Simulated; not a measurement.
Runs of the program on KCl (Sylvite). It takes space group Fm-3m (No. 225, cubic). Conventional cell: a = 6.293 Å, b = 6.293 Å, c = 6.293 Å, α = 90.00°, β = 90.00°, γ = 90.00°. K (site symmetry m-3m) has 6 Cl at 3.15 Å as nearest neighbours. Cl (site symmetry m-3m) is surrounded by 6 K at 3.15 Å.

| task | level | spin | cell | cutoff (eV) | smearing | basis error allowed | gap on the mesh (eV) | pressure (GPa) | moment (μB) | V0 of scaled cells (Å³/atom) | B0 (GPa) |
| --- | --- | --- | --- | --- | --- | --- | --- | --- | --- | --- | --- |
| band structure | r2SCAN | off | as given | 139 | fermi-dirac 0.05 eV | 0.001 eV/atom | 5.83 | 0.0 | - | - | - |
| single point | BLYP+D3(BJ) | collinear, ferromagnetic start | as given | 139 | gaussian 0.1 eV | 0.001 eV/atom | 5.18 | -0.7 | 0.00 | - | - |
| band structure | PBEsol | off | as given | 140 | fermi-dirac 0.05 eV | 0.001 eV/atom | 5.03 | -0.4 | - | - | - |
| band structure | LDA | off | as given | 139 | fermi-dirac 0.05 eV | 0.001 eV/atom | 4.74 | (a) | - | - | - |
| equation of state | PBEsol | off | as given | - | fermi-dirac 0.05 eV | 0.001 eV/atom | - | - | - | 30.42 | 18 |
| single point | RPBE | off | as given | 138 | gaussian 0.1 eV | 0.001 eV/atom | 5.54 | (b) | - | - | - |
| equation of state | PBEsol | off | as given | - | fermi-dirac 0.05 eV | 0.0005 eV/atom | - | - | - | 30.42 | 18 |
| relaxation of cell and atoms | RPBE | collinear, program default start | relaxed | - | gaussian 0.1 eV | 0.001 eV/atom | 5.08 | 0.0 | 0.00 | - | - |

Alike in all rows: potentials or basis all-electron LAPW, scalar-relativistic; k mesh 7 × 7 × 7.

Fill in the values left out.

(a) -2.0; (b) 2.4.

Caveats: an odd mesh through Γ misses points on the zone boundary, where band edges often lie (some runs); the volume moved by +14 % from the deposited cell, more than functionals usually miss (some runs).

Not every run made on this cell is shown here.

Wall time of the runs with 2 atoms in the input: RPBE single point, 3 s; PBEsol band structure, 3.1 s; LDA band structure, 4.1 s; r2SCAN band structure, 5.4 s; BLYP+D3(BJ) single point, 6.9 s; RPBE cell relaxation, 10 s; PBEsol equation of state (2 runs), 25 s each. They ran on one thread of various Arm Neoverse and Intel Xeon processors. Each time covers all that its run computed. The hosts were shared with other jobs. The program was a development build.
